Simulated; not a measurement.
**Relaxing BPd₂**

Method: DFT PBEsol, scalar-relativistic, plane waves, PAW. (420 eV cutoff, 8×8×12 k-mesh, Gaussian smearing of 0.10 eV, no spin polarisation)

What was changed: relaxed at 15 GPa.

Other phases may be more stable at this pressure.

Command:

```bash
dft run input.yaml --threads 1 --pin off --max-ram 2560MiB --backend cpu --events-out ev --progress --plain --runs-dir out
```

Input:

```yaml
crystal:
  lattice:
    - [4.5977083586, 0.0, 0.0]
    - [0.0, 4.9879118215, 0.0]
    - [0.0, 0.0, 3.0401394159]
  atoms:
    - { symbol: B, position: [0.0, 0.0, 0.0] }
    - { symbol: B, position: [0.5, 0.5, 0.5] }
    - { symbol: Pd, position: [0.2489768231, 0.3455312478, 0.0] }
    - { symbol: Pd, position: [0.7510231769, 0.6544687522, 0.0] }
    - { symbol: Pd, position: [0.7489768231, 0.1544687522, 0.5] }
    - { symbol: Pd, position: [0.2510231769, 0.8455312478, 0.5] }
basis:
  ecutwfc: 420
kpoints:
  mp_grid: { grid: [8, 8, 12] }
hamiltonian:
  xc: pbesol
scf:
  occupations: { method: gaussian, width: 0.1 }
output:
  forces: true
  stress: true
  eigenvalues: true
relax:
  adjacent_minimum: "off"
  f_tol: 0.008
  max_steps: 50
  cell: { stress_tol: 0.08, p_target: 15.0 }
```

F is the free energy. Steps run on the plane waves of an earlier cell, but the last one, and at times one on the way, on a freshly chosen basis, so a repeated geometry can differ a little in energy. The relaxation lowers the enthalpy F + PV at the target pressure, so F itself can rise.

Steps:

```csv
step,F − F(1) (eV),largest force component (eV/Å),V (Å³/atom),P (GPa)
1,0.0000,0.110,11.620,15.86
2,-0.0143,0.040,11.641,15.10
3,-0.0102,0.006,11.634,15.13
4,-0.0149,0.000,11.642,14.95
5,-0.0150,0.000,11.642,14.95
```

Relaxed structure:

```
CELL_PARAMETERS angstrom
4.60414 0.00000 0.00000
0.00000 5.00191 0.00000
0.00000 0.00000 3.03311
ATOMIC_POSITIONS crystal
B 0.00000 0.00000 0.00000
B 0.50000 0.50000 0.50000
Pd 0.24655 0.34595 0.00000
Pd 0.75345 0.65405 0.00000
Pd 0.74655 0.15405 0.50000
Pd 0.25345 0.84595 0.50000
```

It takes space group Pnnm (No. 58, orthorhombic). Conventional cell: a = 4.604 Å, b = 5.002 Å, c = 3.033 Å, α = 90.00°, β = 90.00°, γ = 90.00°. B (site symmetry 2/m) has 6 Pd at 2.06 to 2.07 Å as nearest neighbours. Pd (site symmetry m) is surrounded by 3 B at 2.06 to 2.07 Å.

The run converged. It took 120 s on 1 thread of Arm Neoverse V2, on a shared host, peak memory 0.63 GiB.